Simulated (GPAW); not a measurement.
Crystal: NbCo3.

```
CELL_PARAMETERS angstrom
3.61448 0.00000 0.00000
0.00000 3.61448 0.00000
0.00000 0.00000 3.61448
ATOMIC_POSITIONS crystal
Nb 0.00000 0.00000 0.00000
Co 0.00000 0.50000 0.50000
Co 0.50000 0.00000 0.50000
Co 0.50000 0.50000 0.00000
```

The cell comes from a database or a generator and needn't be the stable form of this composition.

Base run:

```yaml
Program: GPAW 26.7.0
Functional: PBEsol
Potentials_or_basis: PAW data sets generated in the run's folder for this functional
Cutoff: 600 eV
Basis: pw
k_mesh: 7 × 7 × 7
Occupations: fermi-dirac, width 0.05 eV
Spin: collinear spin, ferromagnetic start
Starting_moments: "[0.0, 2.0, 2.0, 2.0] μB"
Hubbard_terms: Co d U = 3 eV
```

Its results: pressure -1.3 GPa; net moment 1.80 μB per cell; site moments Nb -0.52; Co +0.94 μB.

Problem. The run is repeated on the same cell with these changes: hubbard terms from Co d U = 3 eV to Co d U = 6 eV. What comes out?

Solution. Pressure 38.5 GPa; net moment 6.13 μB per cell; site moments Nb +0.17; Co +1.96 μB.

Caveats: the U is typed as a test and isn't derived for this compound; the pressure on the cell as given is tens of GPa (some runs).

Cost: of two timed runs behind this (PBEsol+U band structure; inputs of 4 atoms), the shorter took 5.1 min of wall time and the longer 8.7 min, on one thread of Arm Neoverse V1. The hosts were shared with other jobs.
